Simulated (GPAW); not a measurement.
The system is Ge.

```
Ge
1.0
     1.39715   -2.60052    0.00000
     1.39715    2.60052    0.00000
     0.00000    0.00000    2.69823
Ge
1
Direct
  0.50000 0.50000 0.00000
```

This isn't the form of Ge at room conditions, which is diamond.

| Quantity | Value |
| --- | --- |
| Program | GPAW 26.7.0 |
| Task | relaxation of cell and atoms |
| Functional | PBEsol |
| Dispersion | D3(BJ) |
| Potentials or basis | PAW data sets generated in the run's folder for this functional |
| Cutoff | 600 eV |
| Basis | pw |
| k mesh | 11 × 11 × 10 |
| Occupations | fermi-dirac, width 0.05 eV |
| Spin | no spin polarisation |

At the start: pressure -6.9 GPa; volume 19.61 Å³/atom.

Q: How do energy, volume and symmetry change on relaxing?

A: Over 7 steps the energy falls by 50.7 meV/atom and the volume is 17.68 Å³/atom (-9.8 %); space group Cmmm (No. 65, to 0.05 Å).

The path:
| step | energy change (eV) | largest force (eV/Å) | pressure (GPa) | volume (Å³) |
| --- | --- | --- | --- | --- |
| 1 | 0.0000 | 0.0000 | -6.89 | 19.61 |
| 2 | -0.0267 | 0.0000 | -4.81 | 18.91 |
| 3 | -0.0479 | 0.0000 | 0.95 | 17.50 |
| 4 | -0.0490 | 0.0000 | 0.23 | 17.64 |
| 5 | -0.0502 | 0.0000 | -0.32 | 17.75 |
| 6 | -0.0506 | 0.0000 | -0.22 | 17.72 |
| 7 | -0.0507 | 0.0000 | -0.01 | 17.68 |

Final structure:
```
Ge
1.0
     1.37631   -2.43643    0.00000
     1.37631    2.43643    0.00000
     0.00000    0.00000    2.63570
Ge
1
Direct
  0.50000 0.50000 0.00000
```

Caveat: the real-space grid changes only in steps as the cell moves; pairwise dispersion overbinds metals, which lowers pressure and volume.

Run time: the PBEsol+D3(BJ) cell relaxation behind this took 1.7 min of wall time on one thread of Arm Neoverse V1. The host was shared with other jobs.
